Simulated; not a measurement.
**Choice of functional: ZrC**

```yaml
crystal:
  lattice:
    - [0.00000, 2.35021, 2.35021]
    - [2.35021, 0.00000, 2.35021]
    - [2.35021, 2.35021, 0.00000]
  atoms:
    - { symbol: Zr, position: [0.50000, 0.50000, 0.50000] }
    - { symbol: C, position: [0.00000, 0.00000, 0.00000] }
```

Atom numbers follow the list: Zr1, C2.

The structure is an experimental refinement, used without relaxation.

One fixed cell is solved with several functionals by full-potential LAPW, scalar-relativistically. A positive pressure means that the functional wants a larger cell.

Numerical set-up: a Γ-centred 15×15×15 k mesh, Fermi–Dirac smearing of 0.05 eV, basis error target 0.5 meV/atom, no spin polarisation.

```
setting  P (GPa)  lowest level at Γ above −25 eV, from the valence-band top or, without a gap, the Fermi level (eV)
    PBE     1.24                                                                                             -11.30
    LDA    -8.60                                                                                             -11.16
 PBEsol    -4.53                                                                                             -11.27
 r²SCAN     1.68                                                                                             -12.04
```

Cost: 4 timed runs behind this (inputs of 2 atoms) needed 26 to 29 s of wall time each, on one thread of Arm Neoverse V1 or Arm Neoverse V2. Launch command: `dft run input.yaml --threads 1 --pin off --max-ram 2048MiB --backend cpu --events-out ev --progress --plain --runs-dir out`. The hosts were shared, and the program was a development build.
